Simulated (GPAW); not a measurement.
# Pd (P6_3/mmc) in GPAW: a series of runs

One crystal, Pd, is run at these levels: PBE, PBEsol; tasks: single point, relaxation of cell and atoms.

Everything below comes from runs of GPAW 26.7.0. Logs are shortened: lines on timing, memory, paths and dates and some standing lists are left out, and cuts for length are marked. The log counts tension as positive stress, the text compression.

## 1. Starting point

The structure is hexagonal, space group P6_3/mmc (No. 194). Conventional cell: a = 2.784 Å, b = 2.784 Å, c = 4.629 Å, α = 90.00°, β = 90.00°, γ = 120.00°. Pd (site symmetry -6m2) is surrounded by 12 Pd at 2.78 to 2.82 Å.

This isn't the form of Pd at room conditions, which is fcc.

## 2. Single point, PBE

Contents of run.py:

```python
from ase.dft.bandgap import bandgap
from ase.io import read, write
from ase.units import GPa
from gpaw import GPAW, PW

atoms = read('Pd.xyz')

calc = GPAW(mode=PW(400),
            xc='PBE',
            kpts={'size': (9, 9, 5), 'gamma': True},
            occupations={'name': 'fermi-dirac', 'width': 0.05},
            nbands=29,
            maxiter=120,
            txt='gpaw.txt')
atoms.calc = calc
energy = atoms.get_potential_energy()
forces = atoms.get_forces()
stress = atoms.get_stress()
calc.write('gs.gpw')
write('result.traj', atoms)
print(f'Energy: {energy:.6f} eV')
print('Forces (eV/A):')
print(forces.round(4))
print('Stress (GPa):', (stress / GPa).round(3))
print('Fermi level:', round(calc.get_fermi_level(), 4), 'eV')
print(f'Gap: {bandgap(calc)[0]:.4f} eV, direct: {bandgap(calc, direct=True)[0]:.4f} eV')
```

Contents of Pd.xyz:

```xyz
2
Lattice="2.7836650458 0.0000000000 0.0000000000 -1.3918325229 2.4107246453 0.0000000000 0.0000000000 0.0000000000 4.6288930000" Properties=species:S:1:pos:R:3 pbc="T T T"
Pd    -0.0000000001      1.6071497636      1.1572232500
Pd     1.3918325230      0.8035748817      3.4716697500
```

Potentials or basis: GPAW PAW data sets (gpaw-data 1.2.1), pw.

The run is started by

```bash
> OMP_NUM_THREADS=1 python run.py
```

gpaw.txt:

```text
__  _  _
 | _ |_)|_||  |
 |__||  | ||/\| - 26.7.0

Input parameters:
  mode=PW(ecut=400.0),
  kpts=MonkhorstPack(size=(9, 9, 5), gamma=True),
  maxiter=120,
  nbands=29,
  occupations=Occupations(name='fermi-dirac', width=0.05),
  xc=XC(name='PBE')

Diagonalizing LCAO Hamiltonian
Converting LCAO to pw mode

          Pd

        Pd

Atoms  # Å, Bohr magnetons
|   | symbol |         x |        y |        z |    initial magnetic moments |
|---|--------|-----------|----------|----------|-----------------------------|
| 0 |     Pd | -0.000000 | 1.607150 | 1.157223 | ( 0.0000,  0.0000,  0.0000) |
| 1 |     Pd |  1.391833 | 0.803575 | 3.471670 | ( 0.0000,  0.0000,  0.0000) |

Unit cell  # Å
| periodic |         x |        y |        z |  lengths |     angles |
|----------|-----------|----------|----------|----------|------------|
|      yes |  2.783665 | 0.000000 | 0.000000 | 2.783665 |  90.000000 |
|      yes | -1.391833 | 2.410725 | 0.000000 | 2.783665 |  90.000000 |
|      yes |  0.000000 | 0.000000 | 4.628893 | 4.628893 | 120.000000 |

Number of symmetries: 12
Symmetry operations  # r_c * U_cc + t_c -> r_c
|    | kind |            matrix            |
|----|------|------------------------------|
|  0 |  σ   |  1, 1, 0,  0,-1, 0,  0, 0, 1 |
|  1 |  S6  |  1, 1, 0, -1, 0, 0,  0, 0,-1 |
|  2 |  E   |  1, 0, 0,  0, 1, 0,  0, 0, 1 |
|  3 |  C2  |  1, 0, 0, -1,-1, 0,  0, 0,-1 |
|  4 |  C2  |  0, 1, 0,  1, 0, 0,  0, 0,-1 |
|  5 |  C3  |  0, 1, 0, -1,-1, 0,  0, 0, 1 |
|  6 |  S6  |  0,-1, 0,  1, 1, 0,  0, 0,-1 |
|  7 |  σ   |  0,-1, 0, -1, 0, 0,  0, 0, 1 |
|  8 |  σ   | -1, 0, 0,  1, 1, 0,  0, 0, 1 |
|  9 |  i   | -1, 0, 0,  0,-1, 0,  0, 0,-1 |
| 10 |  C3  | -1,-1, 0,  1, 0, 0,  0, 0, 1 |
| 11 |  C2  | -1,-1, 0,  0, 1, 0,  0, 0,-1 |

BZ-sampling:
  Number of BZ points: 405
  Number of IBZ points: 50

  Monkhorst-Pack size: [9, 9, 5]
  Monkhorst-Pack shift: [0, 0, 0]

K-points  # in reciprocal-cell coordinates
|     |                                coordinates |     weight |
|-----|--------------------------------------------|------------|
|   0 | (  0.00000000,   0.00000000,   0.00000000) | 0.00246914 |
|   1 | (  0.00000000,   0.00000000,   0.20000000) | 0.00493827 |
|   2 | (  0.00000000,   0.00000000,   0.40000000) | 0.00493827 |
|   3 | (  0.11111111,   0.00000000,  -0.40000000) | 0.01481481 |
|   4 | (  0.11111111,   0.00000000,  -0.20000000) | 0.01481481 |
|   5 | (  0.11111111,   0.00000000,   0.00000000) | 0.01481481 |
|   6 | (  0.11111111,   0.00000000,   0.20000000) | 0.01481481 |
|   7 | (  0.11111111,   0.00000000,   0.40000000) | 0.01481481 |
|   8 | (  0.22222222,  -0.11111111,   0.00000000) | 0.01481481 |
|   9 | (  0.22222222,  -0.11111111,   0.20000000) | 0.02962963 |
| ... |                                            |            |
|  49 | (  0.44444444,   0.44444444,   0.40000000) | 0.02962963 |

Plane wave coefficients: 575
Cutoff: 400.0 eV

Spin-components: 1 (collinear spins)
Bands:           29
Projectors:      12
Spin-degeneracy: 2
Datatype:        complex128

Parallelization:
  kpt:    1
  domain: 1
  band:   1

Density:
  Valence electrons: 32.0
  Components: 1
  Grid points: [14 14 24]
  Charge: 0.0  # |e|

Potential:
  Grid points: [14 14 24]

species:
  Pd:
    name:    Palladium
    Z:       46.0
    valence: 16
    core:    30
    charge:  0.0  # [|e|]
    compensation charges:
      type: gauss
      rc: 0.38  # [Å]
      lmax: 2
    cutoffs:
      filter: 2.38  # [Å]
      core: 2.28  # [Å]
    projectors
    | kind |    occ | energy [eV] | rcut [Å] |
    |------|--------|-------------|----------|
    |   5s |  0.000 |      -3.315 |    1.228 |
    |   4p |  6.000 |     -51.209 |    1.360 |
    |   5p |  0.000 |      -0.314 |    1.360 |
    |   4d | 10.000 |      -4.047 |    1.228 |
    |    s |        |      23.896 |    1.228 |
    |    d |        |      23.165 |    1.228 |

    Using partial waves for Pd as LCAO basis

Reference energy: -274454.981436  # eV

eigensolver:
  PPCG
  Converge bands: occupied
  niter=2

density mixing:
  MSR1-Mixer
  Pratt-step length: 0.05
  Maximum mixing coefficient: 0.75
  Old densities: 10
  SVD Regularization: 0.005
  Good broyden scale: 1.0
  Trust region scale: 1.0
  Backstep threshold: 4.0
  History deletion threshold: 6.0
  Fourier metric: weight=20.0, sigma=0.015

occupation numbers:
  Fermi-Dirac:
    width: 0.0500  # eV

poisson solver:
  ecut: 3200.0  # eV

xc functional:
  name: PBE with 2 nearest neighbor stencil

convergence criteria:
- Maximum [total energy] change in last 3 cyles: 0.0005 eV / valence electron
- Maximum integral of absolute [dens]ity change: 0.0001 electrons / valence electron
- Maximum integral of absolute [eigenst]ate change: 4e-08 eV^2 / valence electron
maximum number of iterations: 120

SCF iterations
|iter     | |      energy | eigst |  dens |
|---------|-|-------------|-------|-------|
|iter:   1| |   -9.604367 | -0.17 |       |
|iter:   2| |   -9.101420 | -2.44 | -0.97 |
|iter:   3| |   -7.625380 | -1.26 | -1.03 |
|iter:   4| |   -7.607812 | -3.33 | -2.00 |
|iter:   5| |   -7.602035 | -3.57 | -2.15 |
|iter:   6| |   -7.602027c| -6.02 | -3.55 |
|iter:   7| |   -7.602028c| -7.33 | -4.11c|
|iter:   8| |   -7.602028c| -7.86c| -4.91c|

Converged in 8 steps
Energy contributions relative to reference atoms: (reference = -274454.981436)

Energy contributions:
  Kinetic:          -7.716765
  Coulomb:          -2.027992
  Zero:             -0.233625
  External:          0.000000
  Xc:                2.402507
  Entropy:          -0.052306
  Spinorbit:         0.000000
  ----------------------------
  Free energy:      -7.628181
  Extrapolated:     -7.602028

dipole moment: (-0.000000, -0.000001, -0.000001)  # |e|*Ang

Fermi level: 8.677
Eigenvalues  # (at kpt = [0.000, 0.000, 0.000])
| band index |      eig [eV] | occ [0-2] |
|------------|---------------|-----------|
|          0 |       -41.161 |     2.000 |
|        ... |               |           |
|          9 |         6.147 |     2.000 |
|         10 |         6.147 |     2.000 |
|         11 |         6.473 |     2.000 |
|         12 |         6.473 |     2.000 |
|         13 |         7.114 |     2.000 |
|         14 |         7.114 |     2.000 |
[... 8 lines left out ...]
|         23 |        31.234 |     0.000 |
|         24 |        33.055 |     0.000 |
|        ... |               |           |
|         28 |        34.377 |     0.000 |

No gap
No difference between direct/indirect transitions

Forces  # eV/Ang
|       x |       y |        z |
|---------|---------|----------|
| 0.00000 | 0.00000 |  0.00030 |  # Pd   0
| 0.00000 | 0.00000 | -0.00030 |  # Pd   1

Stress tensor  # eV/Ang^3
|        x |        y |        z |
|----------|----------|----------|
| 0.026114 | 0.000000 | 0.000000 |
| 0.000000 | 0.026114 | 0.000000 |
| 0.000000 | 0.000000 | 0.021643 |

# Writing to gs.gpw (mode='')
```

It took 16 s on 1 thread of Arm Neoverse V1, shared host; peak memory 0.14 GiB.

These settings aren't checked as converged: the numbers below hold their error.

Results:

* Free energy: -7.6282 eV
* Pressure: -3.9 GPa
* Band gap on the k mesh: none (metal or under the smearing width)

Caveat: the cutoff is short for stress and forces, so pressures can be off by a GPa or more.

## 3. Single point, PBE

Edit run.py of step 2 so:

```diff
@@ -1,3 +1,4 @@
+from ase import Atoms
 from ase.dft.bandgap import bandgap
-from ase.io import read, write
+from ase.io import write
 from ase.units import GPa
@@ -5,5 +6,11 @@
 
-atoms = read('Pd.xyz')
+atoms = Atoms(['Pd', 'Pd'],
+              cell=[[2.7836650458, 0.0, 0.0],
+                    [-1.3918325229, 2.4107246453, 0.0],
+                    [0.0, 0.0, 4.628893]],
+              scaled_positions=[[0.3333333333, 0.6666666667, 0.25],
+                                [0.6666666667, 0.3333333333, 0.75]],
+              pbc=True)
 
-calc = GPAW(mode=PW(400),
+calc = GPAW(mode=PW(500),
             xc='PBE',
```

Potentials or basis: GPAW PAW data sets (gpaw-data 1.2.1), pw.

The run is started by

```bash
> OMP_NUM_THREADS=1 python run.py
```

Run time: 14 s. Hardware: 1 thread of Arm Neoverse V2, shared host; peak memory 0.17 GiB.

The run converged. Its results:

```yaml
Free_energy: -7.7036 eV
Pressure: -1.7 GPa
Band_gap_on_the_k_mesh: none (metal or under the smearing width)
```

Stress tensor (GPa, compression positive):
```
-1.89  0.00  0.00
 0.00 -1.89  0.00
 0.00  0.00 -1.21
```

Levels at points of the mesh, in eV from the Fermi level:
```csv
k point,band 13,band 14,band 15,band 16,band 17,band 18,band 19,band 20
"(0.00, 0.00, 0.00)",-2.20,-1.56,-1.56,-0.23,-0.23,0.95,6.66,17.25
```

Caveat: the cutoff is short for stress and forces, so pressures can be off by a GPa or more.

## 4. Relaxation of cell and atoms, PBEsol

Contents of run.py:

```python
from ase import Atoms
from ase.filters import FrechetCellFilter
from ase.io import write
from ase.optimize import BFGS
from gpaw import GPAW, PW, setup_paths

setup_paths.insert(0, '.')

atoms = Atoms(['Pd', 'Pd'],
              cell=[[2.7836650458, 0.0, 0.0],
                    [-1.3918325229, 2.4107246453, 0.0],
                    [0.0, 0.0, 4.628893]],
              scaled_positions=[[0.3333333333, 0.6666666667, 0.25],
                                [0.6666666667, 0.3333333333, 0.75]],
              pbc=True)

calc = GPAW(mode=PW(600),
            xc='PBEsol',
            kpts={'size': (8, 8, 4), 'gamma': True},
            occupations={'name': 'fermi-dirac', 'width': 0.05},
            nbands=29,
            convergence={'density': 1e-05, 'forces': 0.0001},
            maxiter=150,
            txt='gpaw.txt')
atoms.calc = calc
opt = BFGS(FrechetCellFilter(atoms), trajectory='relax.traj', logfile='-')
done = opt.run(fmax=0.02, steps=60)
calc.write('gs.gpw')
write('result.traj', atoms)
print('Converged:', done)
print('Cell:', atoms.cell.cellpar().round(4))
print('Volume:', round(atoms.get_volume(), 4))
print(atoms.get_scaled_positions().round(5))
```

Potentials or basis: PAW data sets generated in the run's folder for this functional, pw.

The run is started by

```bash
> gpaw-setup -f PBEsol Pd
> OMP_NUM_THREADS=1 python run.py
```

gpaw.txt:

```text
__  _  _
 | _ |_)|_||  |
 |__||  | ||/\| - 26.7.0

Input parameters:
  mode=PW(ecut=600.0),
  convergence={'density': 1e-05, 'forces': 0.0001},
  kpts=MonkhorstPack(size=(8, 8, 4), gamma=True),
  maxiter=150,
  nbands=29,
  occupations=Occupations(name='fermi-dirac', width=0.05),
  xc=XC(name='PBEsol')

Diagonalizing LCAO Hamiltonian
Converting LCAO to pw mode

          Pd

        Pd

Atoms  # Å, Bohr magnetons
|   | symbol |         x |        y |        z |    initial magnetic moments |
|---|--------|-----------|----------|----------|-----------------------------|
| 0 |     Pd | -0.000000 | 1.607150 | 1.157223 | ( 0.0000,  0.0000,  0.0000) |
| 1 |     Pd |  1.391833 | 0.803575 | 3.471670 | ( 0.0000,  0.0000,  0.0000) |
[... 190 lines left out ...]
No gap
No difference between direct/indirect transitions

Stress tensor  # eV/Ang^3
|         x |        y |        z |
|-----------|----------|----------|
|  0.062707 | 0.000000 | 0.000000 |
| -0.000000 | 0.062707 | 0.000000 |
|  0.000000 | 0.000000 | 0.059130 |

Forces  # eV/Ang
|        x |       y |        z |
|----------|---------|----------|
| -0.00000 | 0.00000 |  0.00003 |  # Pd   0
|  0.00000 | 0.00000 | -0.00003 |  # Pd   1

Interpolating wave functions to new cell

          Pd
[... 198 lines left out ...]
No gap
No difference between direct/indirect transitions

Stress tensor  # eV/Ang^3
|         x |         y |        z |
|-----------|-----------|----------|
|  0.043005 | -0.000000 | 0.000000 |
| -0.000000 |  0.043005 | 0.000000 |
|  0.000000 |  0.000000 | 0.039964 |

Forces  # eV/Ang
|       x |        y |        z |
|---------|----------|----------|
| 0.00000 |  0.00000 | -0.00004 |  # Pd   0
| 0.00000 | -0.00000 |  0.00004 |  # Pd   1

Interpolating wave functions to new cell

          Pd
[... 199 lines left out ...]
No gap
No difference between direct/indirect transitions

Stress tensor  # eV/Ang^3
|         x |         y |         z |
|-----------|-----------|-----------|
| -0.004892 |  0.000000 |  0.000000 |
|  0.000000 | -0.004892 | -0.000000 |
|  0.000000 | -0.000000 | -0.006353 |

Forces  # eV/Ang
|        x |        y |        z |
|----------|----------|----------|
|  0.00000 | -0.00000 | -0.00001 |  # Pd   0
| -0.00000 | -0.00000 |  0.00001 |  # Pd   1

Interpolating wave functions to new cell

          Pd

        Pd

Atoms  # Å, Bohr magnetons
|   | symbol |         x |        y |        z |    initial magnetic moments |
|---|--------|-----------|----------|----------|-----------------------------|
| 0 |     Pd | -0.000000 | 1.575966 | 1.136424 | ( 0.0000,  0.0000,  0.0000) |
| 1 |     Pd |  1.364827 | 0.787983 | 3.409278 | ( 0.0000,  0.0000,  0.0000) |

Unit cell  # Å
| periodic |         x |        y |         z |  lengths |     angles |
|----------|-----------|----------|-----------|----------|------------|
|      yes |  2.729653 | 0.000000 |  0.000000 | 2.729653 |  90.000000 |
|      yes | -1.364827 | 2.363949 | -0.000000 | 2.729653 |  90.000000 |
|      yes | -0.000000 | 0.000000 |  4.545702 | 4.545702 | 120.000000 |

Number of symmetries: 12
Symmetry operations  # r_c * U_cc + t_c -> r_c
|    | kind |            matrix            |
|----|------|------------------------------|
|  0 |  σ   |  1, 1, 0,  0,-1, 0,  0, 0, 1 |
|  1 |  S6  |  1, 1, 0, -1, 0, 0,  0, 0,-1 |
|  2 |  E   |  1, 0, 0,  0, 1, 0,  0, 0, 1 |
|  3 |  C2  |  1, 0, 0, -1,-1, 0,  0, 0,-1 |
|  4 |  C2  |  0, 1, 0,  1, 0, 0,  0, 0,-1 |
|  5 |  C3  |  0, 1, 0, -1,-1, 0,  0, 0, 1 |
|  6 |  S6  |  0,-1, 0,  1, 1, 0,  0, 0,-1 |
|  7 |  σ   |  0,-1, 0, -1, 0, 0,  0, 0, 1 |
|  8 |  σ   | -1, 0, 0,  1, 1, 0,  0, 0, 1 |
[... 169 lines left out ...]
No gap
No difference between direct/indirect transitions

Stress tensor  # eV/Ang^3
|        x |         y |         z |
|----------|-----------|-----------|
| 0.000834 |  0.000000 |  0.000000 |
| 0.000000 |  0.000834 | -0.000000 |
| 0.000000 | -0.000000 | -0.000659 |

Forces  # eV/Ang
|        x |       y |        z |
|----------|---------|----------|
|  0.00000 | 0.00000 | -0.00000 |  # Pd   0
| -0.00000 | 0.00000 |  0.00000 |  # Pd   1

# Writing to gs.gpw (mode='')
```

stdout:

```text
Step          Energy          fmax
BFGS:    0       -9.049156        0.973931
BFGS:    1       -9.081858        0.654392
BFGS:    2       -9.105729        0.092759
BFGS:    3       -9.106073        0.012239
Converged: True
Cell: [  2.7297   2.7297   4.5457  90.      90.     120.    ]
Volume: 29.3323
[[0.33333 0.66667 0.25   ]
 [0.66667 0.33333 0.75   ]]
```

Wall time 69 s (1 thread of Arm Neoverse V1, shared host); peak memory 0.22 GiB.

What came out:

| Quantity | Value |
| --- | --- |
| Free energy | -9.1061 eV |
| Relaxed volume | 14.67 Å³/atom |
| Relaxed cell | a = 2.730 Å, b = 2.730 Å, c = 4.546 Å, α = 90.00°, β = 90.00°, γ = 120.00° |
| Space group after relaxing (to 0.05 Å) | P6_3/mmc (No. 194) |
| Energy gained by relaxing | 29.4 meV/atom |
| Ionic steps | 4 |
| Pressure after relaxing | -0.1 GPa |
| Band gap on the k mesh | none (metal or under the smearing width) |

The path:
| step | energy change (eV) | largest force (eV/Å) | pressure (GPa) | volume (Å³) |
| --- | --- | --- | --- | --- |
| 1 | 0.0000 | 0.0000 | -9.86 | 31.06 |
| 2 | -0.0334 | 0.0000 | -6.73 | 30.43 |
| 3 | -0.0585 | 0.0000 | 0.86 | 29.20 |
| 4 | -0.0587 | 0.0000 | -0.05 | 29.33 |

Final structure:
```
CELL_PARAMETERS angstrom
2.72965 0.00000 0.00000
-1.36483 2.36395 0.00000
0.00000 0.00000 4.54570
ATOMIC_POSITIONS crystal
Pd 0.33333 0.66667 0.25000
Pd 0.66667 0.33333 0.75000
```

Caveat: the real-space grid changes only in steps as the cell moves.
